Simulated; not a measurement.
Levels of theory for Cs2PSe5 (P-1)

All numbers come from an electronic-structure code. Calculated for a static, non-magnetic cell.

The cell is Cs2PSe5 (P-1) from a database of computed structures; cell and atoms were relaxed with r2SCAN. The symmetry is P-1 (No. 2, triclinic); conventional cell a = 7.501 Å, b = 7.627 Å, c = 10.323 Å, α = 85.6°, β = 87.8°, γ = 85.2°, 36.66 Å³ an atom. Around Cs lie 9 Se at 3.72–4.22 Å; around Cs lie 9 Se at 3.65–4.12 Å; around P lie 4 Se at 2.17–2.34 Å; around Se lie 1 P at 2.17 Å and 4 Cs at 3.77–4.12 Å; around Se lie 1 Se at 2.32 Å and 1 P at 2.34 Å and 3 Cs at 3.77–4.22 Å; around Se lie 1 P at 2.17 Å and 4 Cs at 3.65–3.88 Å; around Se lie 2 Se at 2.32–2.44 Å and 2 Cs at 3.81–3.84 Å; around Se lie 1 P at 2.19 Å and 5 Cs at 3.73–3.96 Å.

```
CELL_PARAMETERS angstrom
7.50093 0.00205 0.00621
0.63178 7.60072 -0.00506
0.39513 0.76724 10.28716
ATOMIC_POSITIONS crystal
Cs 0.79904 0.14087 0.63564
Cs 0.20096 0.85913 0.36436
Cs 0.22243 0.27873 0.96879
Cs 0.77757 0.72127 0.03121
P 0.24793 0.79154 0.77902
P 0.75207 0.20846 0.22098
Se 0.97911 0.32577 0.29198
Se 0.50397 0.59683 0.75852
Se 0.30066 0.04090 0.67590
Se 0.02089 0.67423 0.70802
Se 0.59435 0.60489 0.54118
Se 0.40565 0.39511 0.45882
Se 0.26698 0.77450 0.99120
Se 0.69934 0.95910 0.32410
Se 0.73302 0.22550 0.00880
Se 0.49603 0.40317 0.24148
```

Band edges at fixed r2SCAN geometry:

| level | k mesh | gap (eV) | kind | edges | least direct gap (eV) |
| --- | --- | --- | --- | --- | --- |
| PBE | 4×4×4 | 1.55 | indirect | Y → T | 1.64 |
| PBE+SOC | 4×4×4 | 1.54 | indirect | Y → T | 1.61 |
| r2SCAN | 4×4×4 | 1.82 | indirect | Y → T | 1.91 |
| HSE06 | 2×2×2 | 2.42 | indirect | Y → T | 2.51 |
| PBE0 | 2×2×2 | 3.12 | indirect | Y → T | 3.22 |

PBE: smearing of 0.02 eV; the others have fixed occupations.
Wave cutoffs: 420 eV, 500 eV (r2SCAN).

The HSE06 gap is indirect, 2.42 eV (Y to T), below the direct gap of 2.51 eV at T. Spin-orbit coupling changes the PBE gap by -0.02 eV, to 1.54 eV.

r2SCAN covers 31 % of the step from PBE to HSE06. For gaps to 0.1 eV, spin-orbit coupling (up to 0.03 eV here) can be left out. Among these functionals the gap stays indirect.

Only the levels marked +SOC include spin-orbit coupling.

The meshes of the hybrids are coarse, so their gaps aren't converged to the digits shown.

Cost: 7 timed runs behind this (inputs of 16 atoms) took 26 s to 4.3 min of wall time each (median 50 s), on one NVIDIA H100 GPU, with 2 threads of AMD EPYC 7R13 (Zen 3). Among them: r2SCAN single point, 26 s; PBE band structure, 32 s; PBE relaxation, 48 s; r2SCAN relaxation, 50 s; HSE06 single point, 2.6 min; PBE0 single point, 4.3 min. This isn't a like-for-like benchmark. The hosts were shared, and the program was a development build.
